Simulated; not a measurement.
# ZrTiN2 (R-3m): a series of runs

The runs below take ZrTiN2 through relaxation of cell and atoms, with PBEsol.

Program: an electronic-structure code. These are calculated values, not measurements. Logs are shortened: lines on timing, memory, paths and dates and some standing lists are left out, and cuts for length are marked.

### Step 1. Starting point

It takes space group R-3m (No. 166, trigonal). Conventional cell: a = 3.148 Å, b = 3.148 Å, c = 15.354 Å, α = 90.00°, β = 90.00°, γ = 120.00°. Zr (site symmetry -3m) is surrounded by 6 N at 2.28 Å. Ti (site symmetry -3m) is surrounded by 6 N at 2.17 Å. Around N (site symmetry 3m) lie 3 Ti at 2.17 Å and 3 Zr at 2.28 Å.

The cell comes from a database or a generator and needn't be the stable form of this composition.

### Step 2. Relaxation of cell and atoms, PBEsol

input.yaml

```yaml
crystal:
  lattice:
    - [1.5739121241, 0.9086985885, 5.1181518042]
    - [-1.5739121241, 0.9086985885, 5.1181518042]
    - [0.0, -1.8173971771, 5.1181518042]
  atoms:
    - { symbol: Zr, position: [0.5, 0.5, 0.5] }
    - { symbol: Ti, position: [0.0, 0.0, 0.0] }
    - { symbol: "N", position: [0.256326, 0.256326, 0.256326] }
    - { symbol: "N", position: [0.743674, 0.743674, 0.743674] }
hamiltonian:
  xc: pbesol
  pseudopotentials: { kind: paw }
kpoints:
  mp_grid: { grid: [10, 10, 10] }
scf:
  occupations: { method: fermi_dirac, width: 0.05 }
output:
  forces: true
  stress: true
  eigenvalues: true
relax:
  f_tol: 0.01
  max_steps: 40
  cell: { stress_tol: 0.05 }
```

Potentials or basis: built-in PAW.

Started as:

```console
$ dft run input.yaml --threads 2 --pin off --max-ram 5632MiB --backend cpu --events-out ev --progress --plain --runs-dir out
```

Output:

```text
Warning: RAYON_NUM_THREADS=2 ignored (pool sized by the plan → 2); use --threads N
basis.fft_grid_basis auto: the FFT boxes are laid along the combinations [[1, 0, -1], [0, 1, -1], [0, 0, 1]] of the cell's own vectors, 3.148, 3.148 and 5.431 Å long. The dense box has 24×24×40 points. Along the cell's own vectors, as sized, it would have 40×40×40, 2.78 times as many. Of the 12 symmetry operations that the crystal satisfies within crystal.symmetry.tolerance (time reversal apart; of a slab, those that keep its plane) the dense box along the cell's own vectors carries 12, and the one as laid loses 8 of those. basis.fft_grid_basis: typed keeps the cell's own vectors: state it where this run's energies or levels are differenced outside the engine with another run's, or held beside a run that keeps those vectors.
Engine: dft, aarch64-unknown-linux-gnu
Pseudopotentials: kind: paw
Pseudopotential: Zr, paw, valence charge 12, recommended cutoff 420 eV (normal), Zr.paw
Pseudopotential: Ti, paw, valence charge 12, recommended cutoff 420 eV (normal), Ti.paw
Pseudopotential: N, paw, valence charge 5, recommended cutoff 420 eV (normal), N.paw
Functional definition: PBEsol
  exchange = pbesol_x
  correlation = pbesol_c
Crystal: 4 atoms, lattice volume = 43.920 Å³
Basis set: ecut = 420 eV, 845 PW (Γ), FFT grids on a1−a3, a2−a3, a3, exchange–correlation on 48×48×80 points (8 copies of the dense FFT grid, shifted against one another)
Bands: 21, of which v1, the nominal top of the filled ones, is band 17 counted from 1 (16 counted from 0)
Symmetry: 12 space group operations
Space group: R-3m (ITA 166), of the structure as read, at distance tolerance 3.5e-5 Å
k-points: 116 of 1000
Non-local potential: Zr, projectors of the file, l = 0: 3, l = 1: 2, l = 2: 2, l = 3: 2
Non-local potential: Ti, projectors of the file, l = 0: 3, l = 1: 2, l = 2: 3, l = 3: 1
Non-local potential: N, projectors of the file, l = 0: 2, l = 1: 2, l = 2: 1
PAW form: soft (Blöchl's): semilocal exchange-correlation on the pseudo side does not see the compensation charge
PAW frozen core: Zr, regenerated for the run's functional, and the local potential with it (the file was generated under x = pbe(κ = 0.804, μ = 0.2195149727645171), c = pbe(β = 0.06672455060314922))
PAW frozen core: Ti, regenerated for the run's functional, and the local potential with it (the file was generated under x = pbe(κ = 0.804, μ = 0.2195149727645171), c = pbe(β = 0.06672455060314922))
PAW frozen core: N, regenerated for the run's functional, and the local potential with it (the file was generated under x = pbe(κ = 0.804, μ = 0.2195149727645171), c = pbe(β = 0.06672455060314922))
PAW one-centre angular grid: Zr, 590 points (default); XC on 64 Gauss nodes
PAW one-centre angular grid: Ti, 590 points (default); XC on 64 Gauss nodes
PAW one-centre angular grid: N, 110 points (default); XC on 64 Gauss nodes
Initial density: superposition of atomic densities (neutral atoms: chi_scale 0, normalization atom), corrected by the library's trained network
Initial wavefunctions: pseudopotential atomic-orbital guess
Functional: x = pbesol(κ = 0.804, μ = 0.12345679012345678), c = pbesol(β = 0.046)
SCF iter   1: F=—  HF=-7366.967515 eV  |F-HF|=—  |Δ(HF+E_count)|=         —  Δρ=1.36e-2  dr2=1.02e-1  ethr=1.77e-3  ⟨swp⟩=4.6  Hψ=10406  notcnv=0
preconditioner: auto → Kerker (q_TF=auto, 2.614 Å⁻¹)  [metal: Δε(μ)=0.037 eV  Ē_g=8.311 eV  σ=0.050 eV  W_gap=0.18  n_scr=16 (ndim 8)  ℏωp=23.8 eV  f_vac=0.000  D(μ)=1.26/eV (n_scr^D=2)]
SCF iter   2: F=—  HF=-7366.948227 eV  |F-HF|=—  |Δ(HF+E_count)|=   1.93e-2  Δρ=4.44e-3  dr2=1.36e-2  ethr=2.99e-4  ⟨swp⟩=2.0  Hψ=3764  notcnv=0
SCF iter   3: F=—  HF=-7366.945924 eV  |F-HF|=—  |Δ(HF+E_count)|=   2.30e-3  Δρ=1.01e-3  dr2=5.84e-4  ethr=4.00e-5  ⟨swp⟩=2.0  Hψ=3527  notcnv=0
SCF iter   4: F=—  HF=-7366.945864 eV  |F-HF|=—  |Δ(HF+E_count)|=   5.93e-5  Δρ=1.17e-4  dr2=5.71e-6  ethr=1.72e-6  ⟨swp⟩=2.2  Hψ=3077  notcnv=0
SCF iter   5: F=—  HF=-7366.945866 eV  |F-HF|=—  |Δ(HF+E_count)|=   1.90e-6  Δρ=3.43e-5  dr2=7.27e-7  ethr=1.68e-8  ⟨swp⟩=2.4  Hψ=3912  notcnv=0
SCF iter   6: F=-7366.945866 eV  HF=-7366.945866 eV  |F-HF|=6.87e-8  |Δ(HF+E_count)|=   1.60e-7  Δρ=9.70e-6  dr2=8.94e-8  ethr=2.94e-10  ⟨swp⟩=5.3  Hψ=10176  notcnv=0
SCF 1 converged in 6 iterations: F = -7366.945866 eV  dr2 = 8.94e-8
relax step   1: F+E_penalty+E_count = -7366.94586591 eV  Δ(F+E_penalty+E_count) = +0.000e0 eV  max|allowed force component| = 2.016e-1 eV/Å  Δτ_max = 0.0000 Å  P = -10.355 GPa  Ω = 43.920 Å³  (6 SCF iters, dr2 threshold 1.00e-7 eV, accepted)
Crystal: 4 atoms, lattice volume = 41.752 Å³
Basis set: ecut = 420 eV, 821 PW (Γ), FFT grids on a1−a3, a2−a3, a3, exchange–correlation on 48×48×80 points (8 copies of the dense FFT grid, shifted against one another)
Initial density: handed on by an earlier stage of this run
Initial wavefunctions: those handed on with the density
iter 1 solved again at ethr=1.46e-4 eV; its pass at ethr=3.10e-3 eV (dr2=4.96e-2 eV) is discarded
SCF iter   1: F=—  HF=-7367.010525 eV  |F-HF|=—  |Δ(HF+E_count)|=         —  Δρ=9.61e-3  dr2=5.13e-2  ethr=1.46e-4  ⟨swp⟩=1.0  Hψ=15253  notcnv=0
preconditioner: auto → Kerker (q_TF=auto, 2.636 Å⁻¹)  [metal: Δε(μ)=0.030 eV  Ē_g=13.814 eV  σ=0.050 eV  W_gap=0.15  n_scr=16 (ndim 8)  ℏωp=28.2 eV  f_vac=0.000  D(μ)=1.28/eV (n_scr^D=2)]
SCF iter   2: F=—  HF=-7367.002859 eV  |F-HF|=—  |Δ(HF+E_count)|=   7.67e-3  Δρ=3.33e-3  dr2=8.62e-3  ethr=1.46e-4  ⟨swp⟩=2.0  Hψ=3325  notcnv=0
SCF iter   3: F=—  HF=-7367.001575 eV  |F-HF|=—  |Δ(HF+E_count)|=   1.28e-3  Δρ=8.13e-4  dr2=4.88e-4  ethr=2.54e-5  ⟨swp⟩=2.0  Hψ=2987  notcnv=0
SCF iter   4: F=—  HF=-7367.001505 eV  |F-HF|=—  |Δ(HF+E_count)|=   6.99e-5  Δρ=1.46e-4  dr2=8.14e-6  ethr=1.43e-6  ⟨swp⟩=2.0  Hψ=3171  notcnv=0
SCF iter   5: F=—  HF=-7367.001504 eV  |F-HF|=—  |Δ(HF+E_count)|=   1.34e-6  Δρ=2.92e-5  dr2=4.00e-7  ethr=2.39e-8  ⟨swp⟩=2.0  Hψ=3173  notcnv=0
[... 72 lines left out ...]
iter 3 did not close the SCF: its close was put off for the readings that it lacked (scf_convergence_deferred on its scf_iter line)
SCF iter   3: F=-7367.004757 eV  HF=-7367.004757 eV  |F-HF|=9.09e-12  |Δ(HF+E_count)|=  1.76e-10  Δρ=3.15e-7  dr2=2.02e-11  ethr=1.00e-12  ⟨swp⟩=2.0  Hψ=3349  notcnv=0
iter 4 did not close the SCF: its close was put off for the readings that it lacked (scf_convergence_deferred on its scf_iter line)
SCF iter   4: F=-7367.004757 eV  HF=-7367.004757 eV  |F-HF|=2.73e-12  |Δ(HF+E_count)|=  9.09e-13  Δρ=1.10e-7  dr2=1.28e-12  ethr=1.00e-12  ⟨swp⟩=1.0  Hψ=2436  notcnv=0
iter 5 did not close the SCF: its close was put off for the readings that it lacked (scf_convergence_deferred on its scf_iter line)
SCF iter   5: F=-7367.004757 eV  HF=-7367.004757 eV  |F-HF|=1.82e-12  |Δ(HF+E_count)|=  9.09e-13  Δρ=3.03e-8  dr2=2.67e-13  ethr=1.00e-12  ⟨swp⟩=1.0  Hψ=2436  notcnv=0
iter 6 did not close the SCF: its close was put off for the readings that it lacked (scf_convergence_deferred on its scf_iter line)
SCF iter   6: F=-7367.004757 eV  HF=-7367.004757 eV  |F-HF|=0.00e0  |Δ(HF+E_count)|=  1.82e-12  Δρ=1.04e-8  dr2=5.18e-14  ethr=1.00e-12  ⟨swp⟩=1.0  Hψ=2436  notcnv=0
SCF iter   7: F=-7367.004757 eV  HF=-7367.004757 eV  |F-HF|=9.09e-13  |Δ(HF+E_count)|=  1.82e-12  Δρ=1.06e-9  dr2=6.18e-16  ethr=1.00e-12  ⟨swp⟩=1.7  Hψ=5529  notcnv=0
SCF 8 converged in 7 iterations: F = -7367.004757 eV  dr2 = 6.18e-16
relax step   8: F+E_penalty+E_count = -7367.00475686 eV  Δ(F+E_penalty+E_count) = +6.016e-5 eV  max|allowed force component| = 7.845e-5 eV/Å  Δτ_max = 0.0000 Å  P = -0.003 GPa  Ω = 42.205 Å³  stress off target by 2.63e-3 GPa  SCF on the basis re-selected at this cell (its energy is not comparable with the rows above)  (7 SCF iters)
basis re-selected at this cell: Δ(F+E_penalty+E_count) = +6.016e-5 eV, ΔP = -0.001 GPa vs the last step (what re-selecting the basis moved, of the pressure what is left beyond the Pulay correction that the steps carried, after the strain that the cell walked since its last selection, with what the two solves' SCF thresholds leave and, on support functions, any second-order correction that the steps lacked; it is no measure of the basis error at this ecutwfc). This SCF's stress stands 2.63e-3 GPa from its target on what of the cell is left free (relax.cell.stress_tol is 5.00e-2 GPa) and its largest allowed force component is 7.84e-5 eV/Å (relax.f_tol is 1.00e-2 eV/Å): within both
SCF converged after 7 iterations
Free energy (F): -7367.004757 eV
Harris-Foulkes:  -7367.004757 eV  (|F-HF|=9.09e-13)
Internal energy: -7366.993962 eV  (E = F + TS)
E sigma→0 (E₀):  -7366.999360 eV
Entropy (-TS):   -0.010795 eV (-2.699 meV/atom)
Fermi energy:    17.663453 eV
--- Per-component energies (eV) ---
  E_band       = -105.072075
  E_kinetic    = 875.233983
  E_local      = -1406.783909  (includes V_loc(G=0)·N_el)
  E_nonlocal   = 177.632437
  E_hartree    = 503.988142
  E_xc         = -381.721338
  E_vxc        = -471.280151  (∫ρ·V_xc dr)
  E_paw        = -4165.857639  (= ΣΔE_a)
  E_vpaw       = -287.851015  (= ΣTr[D̂ρ^β])
  E_aug_tail   = 0.000297  (compensation charges beyond the density's cutoff)
  E_ewald      = -2969.847238
  E_core_change = 0.361302  (= ΣΔE_core)
  E_smearing   = -0.010795  (= −TS)
  E_closure    = 0.000000  (closes the sum)
  Σ components = -7367.004757   (vs F -7367.004757, Δ=0.00e0)
--- Forces (eV/Å), atoms counted from 1 ---
  atom   1  Zr     0.00000000     0.00000000    -0.00000000
  atom   2  Ti     0.00000000     0.00000000     0.00000000
  atom   3  N     -0.00000000    -0.00000000     0.00007845
  atom   4  N      0.00000000     0.00000000    -0.00007845
  max |Σ_I F_I| component: 5.78e-19 eV/Å
--- Stress (GPa, compression-positive) ---
       -0.002613       0.000000      -0.000000
        0.000000      -0.002613       0.000000
       -0.000000       0.000000      -0.002629
  P = ⅓ Tr σ = -0.0026 GPa (-0.026 kbar)
--- Band table (eV; the first three rows and the last of 116) ---
  k-point 0: bands = ["-39.8599", "-31.5315", "-16.3187", "-16.0911", "-16.0911", "-9.9271", "-9.1571", "-9.1571", "1.0059", "3.5929", "9.7588", "12.0215", "12.0215", "15.3373", "15.3373", "15.4023", "17.1355", "17.1355", "17.1381", "18.6864", "18.6864"]
  k-point 1: bands = ["-39.8557", "-31.5166", "-16.3091", "-16.1269", "-16.0987", "-9.9017", "-9.2906", "-9.1833", "1.1966", "3.4487", "10.0173", "12.1167", "12.1424", "14.3013", "14.9179", "14.9294", "17.0500", "17.6070", "17.6387", "18.9298", "19.3329"]
  k-point 2: bands = ["-39.8446", "-31.4772", "-16.2842", "-16.2191", "-16.1185", "-9.8345", "-9.6235", "-9.2511", "1.6742", "3.1378", "10.6082", "12.3534", "12.3736", "12.7419", "14.0976", "14.2733", "16.8744", "18.3997", "18.5374", "19.0596", "19.5271"]
  k-point 115: bands = ["-39.8597", "-31.5328", "-16.2958", "-16.0910", "-16.0910", "-9.9982", "-9.1579", "-9.1579", "2.1892", "2.1948", "12.0276", "12.1569", "13.0663", "13.0663", "13.2988", "13.2988", "18.0328", "18.0328", "18.1994", "18.5008", "19.0509"]
--- Relaxed structure (6 steps of the walk, 6 accepted, 2 SCFs on fresh bases) ---
  F+E_penalty+E_count = -7367.00475686 eV   max|allowed force component| = 7.845e-5 eV/Å   (the final SCF, on the basis selected at the relaxed cell)
  cell:  # Å, volume = 42.2052 Å³
    - [1.5519321865913074, 0.8960084656760635, 5.058591139893036]
    - [-1.5519321865913074, 0.8960084656760635, 5.058591139893036]
    - [2.0376258857291982e-32, -1.7920169314015444, 5.0585911398842835]
  atoms:
    - { symbol: Zr, position: [0.49999999999999994, 0.49999999999999994, 0.49999999999999983] }
    - { symbol: Ti, position: [5.648925440076793e-20, 5.648925440076811e-20, 5.648925440092301e-20] }
    - { symbol: N, position: [0.2558994421501943, 0.2558994421501943, 0.2558994421501943] }
    - { symbol: N, position: [0.7441005578498058, 0.7441005578498058, 0.7441005578498056] }
```

Run time: 30 s. Hardware: 2 threads of Arm Neoverse V1, shared host; peak memory 0.43 GiB.

Results:

```
Free energy                            : -7367.0048 eV
Relaxed volume                         : 10.55 Å³/atom
Relaxed cell                           : a = 5.367 Å, b = 5.367 Å, c = 5.367 Å, α = 33.62°, β = 33.62°, γ = 33.62°
Space group after relaxing (to 0.05 Å) : R-3m (No. 166)
Energy gained by relaxing              : 14.7 meV/atom
Ionic steps                            : 8
Pressure after relaxing                : 0.0 GPa
Band gap on the k mesh                 : none (metal or under the smearing width)
```

The path:
| step | energy change (eV) | largest force (eV/Å) | volume (Å³) |
| --- | --- | --- | --- |
| 1 | 0.0000 | 0.2016 | 43.92 |
| 2 | -0.0556 | 0.2402 | 41.75 |
| 3 | -0.0623 | 0.0317 | 42.29 |
| 4 | -0.0625 | 0.0261 | 42.27 |
| 5 | -0.0628 | 0.0000 | 42.23 |
| 6 | -0.0589 | 0.0006 | 42.23 |
| 7 | -0.0590 | 0.0001 | 42.21 |
| 8 | -0.0589 | 0.0001 | 42.21 |

Final structure:
```yaml
crystal:
  lattice:
    - [1.55193, 0.89601, 5.05859]
    - [-1.55193, 0.89601, 5.05859]
    - [0.00000, -1.79202, 5.05859]
  atoms:
    - { symbol: Zr, position: [0.50000, 0.50000, 0.50000] }
    - { symbol: Ti, position: [0.00000, 0.00000, 0.00000] }
    - { symbol: N, position: [0.25590, 0.25590, 0.25590] }
    - { symbol: N, position: [0.74410, 0.74410, 0.74410] }
```

Caveat: the plane-wave basis is chosen anew once the cell has moved, so the energies of steps on either side of that aren't comparable; the pressure holds a Pulay correction of +0.4 GPa for the finite cutoff; the PAW data sets come from PBE, with cores solved anew for the run's functional, which leaves a small shift of forces and pressure.

### Step 3. Relaxation of cell and atoms, PBEsol, target pressure 2 GPa, at which the enthalpy is minimised

Changes to input.yaml since step 2:

```diff
@@ -24,2 +24,2 @@
   max_steps: 40
-  cell: { stress_tol: 0.05 }
+  cell: { stress_tol: 0.05, p_target: 2.0 }
```

Potentials or basis: built-in PAW.

Started as:

```console
$ dft run input.yaml --threads 2 --pin off --max-ram 5632MiB --backend cpu --events-out ev --progress --plain --runs-dir out
```

Output:

```text
Warning: RAYON_NUM_THREADS=2 ignored (pool sized by the plan → 2); use --threads N
basis.fft_grid_basis auto: the FFT boxes are laid along the combinations [[1, 0, -1], [0, 1, -1], [0, 0, 1]] of the cell's own vectors, 3.148, 3.148 and 5.431 Å long. The dense box has 24×24×40 points. Along the cell's own vectors, as sized, it would have 40×40×40, 2.78 times as many. Of the 12 symmetry operations that the crystal satisfies within crystal.symmetry.tolerance (time reversal apart; of a slab, those that keep its plane) the dense box along the cell's own vectors carries 12, and the one as laid loses 8 of those. basis.fft_grid_basis: typed keeps the cell's own vectors: state it where this run's energies or levels are differenced outside the engine with another run's, or held beside a run that keeps those vectors.
Engine: dft, aarch64-unknown-linux-gnu
Pseudopotentials: kind: paw
Pseudopotential: Zr, paw, valence charge 12, recommended cutoff 420 eV (normal), Zr.paw
Pseudopotential: Ti, paw, valence charge 12, recommended cutoff 420 eV (normal), Ti.paw
Pseudopotential: N, paw, valence charge 5, recommended cutoff 420 eV (normal), N.paw
Functional definition: PBEsol
  exchange = pbesol_x
  correlation = pbesol_c
[... 160 lines left out ...]
  k-point 2: bands = ["-39.6931", "-31.3188", "-16.1384", "-16.0706", "-15.9670", "-9.6866", "-9.4703", "-9.0882", "1.7841", "3.2640", "10.7155", "12.4612", "12.4878", "12.8569", "14.2184", "14.3953", "17.0034", "18.5472", "18.6853", "19.2090", "19.6866"]
  k-point 115: bands = ["-39.7087", "-31.3763", "-16.1500", "-15.9387", "-15.9387", "-9.8559", "-8.9928", "-8.9928", "2.3053", "2.3147", "12.1374", "12.2767", "13.1704", "13.1704", "13.4193", "13.4193", "18.1757", "18.1757", "18.3506", "18.6375", "19.2007"]
--- Relaxed structure (6 steps of the walk, 6 accepted, 2 SCFs on fresh bases) ---
  F+E_penalty+E_count = -7367.00292738 eV   max|allowed force component| = 6.840e-5 eV/Å   (the final SCF, on the basis selected at the relaxed cell)
  cell:  # Å, volume = 41.9046 Å³
    - [1.5480705548301354, 0.8937789515392752, 5.04765379658105]
    - [-1.5480705548301354, 0.8937789515392752, 5.04765379658105]
    - [1.1478081012799837e-32, -1.787557903127861, 5.047653796572319]
  atoms:
    - { symbol: Zr, position: [0.5, 0.5, 0.49999999999999994] }
    - { symbol: Ti, position: [-5.648925440188486e-20, -5.648925440188464e-20, -5.648925439868921e-20] }
    - { symbol: N, position: [0.25599147158554, 0.25599147158554, 0.25599147158554] }
    - { symbol: N, position: [0.74400852841446, 0.74400852841446, 0.74400852841446] }
```

Wall time 30 s (2 threads of Arm Neoverse V1, shared host); peak memory 0.43 GiB.

What came out:

| Item | Value |
| --- | --- |
| Free energy | -7367.0029 eV |
| Relaxed volume | 10.48 Å³/atom |
| Relaxed cell | a = 5.355 Å, b = 5.355 Å, c = 5.355 Å, α = 33.61°, β = 33.61°, γ = 33.61° |
| Space group after relaxing (to 0.05 Å) | R-3m (No. 166) |
| Energy change on relaxing (the enthalpy is what falls) | -14.3 meV/atom |
| Ionic steps | 8 |
| Pressure after relaxing | 2.0 GPa |
| Band gap on the k mesh | none (metal or under the smearing width) |

Step by step:
| step | energy change (eV) | largest force (eV/Å) | volume (Å³) |
| --- | --- | --- | --- |
| 1 | 0.0000 | 0.2016 | 43.92 |
| 2 | -0.0433 | 0.3009 | 41.35 |
| 3 | -0.0621 | 0.0449 | 42.01 |
| 4 | -0.0620 | 0.0344 | 41.97 |
| 5 | -0.0617 | 0.0005 | 41.93 |
| 6 | -0.0573 | 0.0001 | 41.93 |
| 7 | -0.0571 | 0.0001 | 41.90 |
| 8 | -0.0571 | 0.0001 | 41.90 |

Final structure:
```cif
data_structure
_symmetry_space_group_name_H-M 'P 1'
_symmetry_Int_Tables_number 1
_cell_length_a 5.3548
_cell_length_b 5.3548
_cell_length_c 5.3548
_cell_angle_alpha 33.608
_cell_angle_beta 33.608
_cell_angle_gamma 33.608
_cell_volume 41.90
loop_
_atom_site_label
_atom_site_type_symbol
_atom_site_fract_x
_atom_site_fract_y
_atom_site_fract_z
_atom_site_occupancy
Zr1 Zr 0.50000 0.50000 0.50000 1
Ti1 Ti 0.00000 0.00000 0.00000 1
N1 N 0.25599 0.25599 0.25599 1
N2 N 0.74401 0.74401 0.74401 1
```

Levels at points of the mesh, in eV from the Fermi level:
```
              k point  band 15  band 16  band 17  band 18  band 19  band 20
   (0.00, 0.00, 0.00)    -2.33    -2.27    -0.53    -0.53    -0.53     1.04
  (0.00, 0.00, -0.50)    -4.57    -4.45    -0.47    -0.39     1.76     1.98
 (0.00, -0.50, -0.50)    -3.43    -3.20    -3.11     1.66     1.89     2.48
(-0.50, -0.50, -0.50)    -4.38    -4.38     0.37     0.37     0.55     0.84
```

Caveat: the plane-wave basis is chosen anew once the cell has moved, so the energies of steps on either side of that aren't comparable; the pressure holds a Pulay correction of +0.4 GPa for the finite cutoff; the PAW data sets come from PBE, with cores solved anew for the run's functional, which leaves a small shift of forces and pressure.
